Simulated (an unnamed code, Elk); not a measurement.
# How settings move the results for CdAu

```
CELL_PARAMETERS angstrom
3.34000 0.00000 0.00000
0.00000 3.34000 0.00000
0.00000 0.00000 3.34000
ATOMIC_POSITIONS crystal
Cd 0.50000 0.50000 0.50000
Au 0.00000 0.00000 0.00000
```

Atoms are numbered in the order listed.

Structure: COD 9008803, as refined from experiment and not relaxed. It was measured hot, at 673 K.

Spin–orbit coupling is left out, though it moves levels of the heavy atoms by tenths of an eV or more.

Sphere radii of the base run: Cd 2.43, Au 2.61 bohr.

Computed with Elk 11.2.3 with local patches, DFT, PBE, all-electron APW+lo, Dirac cores, scalar-relativistic bands.

Sampling and basis: a Γ-centred 9×9×9 k mesh, Fermi–Dirac smearing of 0.0272 eV, R·Kmax = 8 on the mean sphere radius, lmax = 10, no spin polarisation; the unnamed code's LAPW agrees with Elk's plain run of this crystal in finding no gap (where the two part, Elk's levels and gaps are left out). One setting is then changed at a time.

```
                    smearing  free energy less the base's (meV/atom)  Cd1 1s below the Fermi level (eV)  charge in the sphere of Cd1 (e)  loops  basis size at Γ
Fermi–Dirac 0.0272 eV (base)                                     0.0                           26507.12                           46.296     19              202
          Gaussian 0.0272 eV                                     0.5                           26507.14                           46.295     19              202
        Fermi–Dirac 0.136 eV                                       ?                           26507.07                           46.296     19              202
        Fermi–Dirac 0.272 eV                                       ?                           26507.07                           46.296     19              202
      Fermi–Dirac 0.00544 eV                                     0.6                           26507.14                           46.295     19              202
```

**Question.** Give the missing entry: row "Fermi–Dirac 0.136 eV", column "free energy less the base's (meV/atom)".

**Answer.** -9.1.

**Question.** Give the missing entry: row "Fermi–Dirac 0.272 eV", column "free energy less the base's (meV/atom)".

**Answer.** -33.6.

Wall time of the runs with 2 atoms in the input: unnamed code, 8.8 s. They ran on one thread of Arm Neoverse V1 (where recorded). The times give a sense of scale. Some hosts were shared, so the times are rough. The unnamed code was a development build.
